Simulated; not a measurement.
Input and command of a calculation (plane waves; scalar-relativistic PAW potentials unless the input names others):

```yaml
crystal:
  lattice:
    - [-2.870953172, 0.0, 0.0]
    - [-1.435476586, -2.48631838, 0.0]
    - [0.0, 0.0, 19.17611776]
  atoms:
    - { symbol: Ag, position: [0.3333333333, 0.3333333333, 0.0608703688] }
    - { symbol: Ag, position: [0.3333333333, 0.3333333333, 0.5478333191] }
    - { symbol: Ag, position: [0.6666666667, 0.6666666667, 0.3043518439] }
    - { symbol: Ag, position: [0.6666666667, 0.6666666667, 0.7913147943] }
    - { symbol: Ag, position: [1.0, 1.0, 0.4260925815] }
    - { symbol: Ag, position: [1.0, 1.0, 0.9130555318] }
    - { symbol: Ag, position: [0.0, 0.0, 0.1826111064] }
    - { symbol: Ag, position: [0.0, 0.0, 0.6695740567] }
basis:
  ecutwfc: 420
kpoints:
  mp_grid: { grid: [19, 19, 3] }
hamiltonian:
  xc: pbesol
  hubbard: { sites: [{ species: Ag, l: f, u_eff: 30.0 }] }
scf:
  occupations: { method: gaussian, width: 0.15 }
  max_iter: 80
output:
  forces: true
  eigenvalues: true
  stress: true
```

```bash
dft run input.yaml --threads 2 --pin off --max-ram 5120MiB --backend cpu --events-out ev --progress --plain --runs-dir out
```

Problem. What will the program do with this input?

Solution. The program refuses it, because of a U on a shell that isn't there (hamiltonian.hubbard: not typed → {"sites": [{"species": "Ag", "l": "f", "u_eff": 30.0}]}). Without that key it is accepted.

Abridged log:
```
Error: inconsistent input (hamiltonian.hubbard.sites[].l, hamiltonian.hubbard.sites[].shell): the file of Ag doesn't list 4f, and it can't be added: PBE doesn't bind the shell 4f of the free atom, whose level lies at +1.09 eV. Type an atom or ion with it (hamiltonian.pseudopotentials.projection_atoms), take another file or name another shell
```